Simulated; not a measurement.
# Strain and the gap of CdTe (P6_3mc)

A 4-atom cell of CdTe (P6_3mc) from a materials database, relaxed with r2SCAN. The symmetry is P6_3mc (No. 186, hexagonal); conventional cell a = 4.634 Å, c = 7.596 Å, 35.32 Å³ an atom. Cd is surrounded by 4 Te at 2.84 Å; Te is surrounded by 4 Cd at 2.84 Å.

The axes x, y and z are those of this cell:
```xyz
4
Lattice="2.3174 -4.0125 0.0000 2.3174 4.0125 0.0000 0.0000 0.0000 7.5962" Properties=species:S:1:pos:R:3 pbc="T T T"
Cd    2.3174   -2.6759    7.5982
Cd    2.3174    2.6759    3.8001
Te    2.3174    2.6741    6.6447
Te    2.3174   -2.6741    2.8466
```

Unstrained: With PBE the gap is 0.696 eV and direct, at Γ. The r2SCAN gap is direct at Γ: 1.208 eV. The HSE06 gap is direct at Γ: 1.547 eV. Meshes: PBE 6×6×4, r2SCAN 6×6×4, HSE06 6×6×2. Strains are changes of length per length. After each strain the atoms were relaxed again with r2SCAN within the symmetry that the strain leaves, so tilts or polar shifts that break it weren't tested; points keep the names that they have in the unstrained zone. (Simulation; spin polarisation is off.)

Changes of the least gap in eV (an overlap counts as a negative gap):

| strain | volume change (%) | space group | PBE | r2SCAN | HSE06 | energy rise, r2SCAN (meV/atom) |
| --- | --- | --- | --- | --- | --- | --- |
| isotropic +2.13 % on every length | +6.5 | P6_3mc | -0.190 | -0.208 | – | 17.1 |

Isotropic +2.13 % on every length. r2SCAN: the gap goes from 1.208 to 1.000 eV (-0.208 eV); with r2SCAN the top three valence levels at Γ, grouped 2+1 from the top over 66 meV, become 2+1 over 55 meV. Stress change with r2SCAN, compression positive: xx -2.16, yy -2.16, zz -2.22 GPa. For r2SCAN, dE_g/d ln V = -3.3 eV over this step.

Spin-orbit coupling is left out, which matters wherever the heavy atoms make up the band edges.

The meshes of the hybrids are coarse, so their gaps aren't converged to the digits shown.

The splittings at Γ are without spin-orbit coupling, which regroups them where it is of like size or larger.

Wall time of the runs with 4 atoms in the input: PBE single point (2 runs), 6.9 to 12 s each; r2SCAN single point (2 runs), 12 to 24 s each; HSE06 single point, 2.5 min. They ran on 4 threads of Arm Neoverse N1 or Arm Neoverse V2. Launch command of the longest: `dft run input.yaml --threads 4 --pin off --max-ram 4608MiB --backend cpu --events-out ev --progress --plain --runs-dir out`. The times give a sense of scale, and aren't a controlled comparison. The hosts were shared with other jobs. The program was a development build.
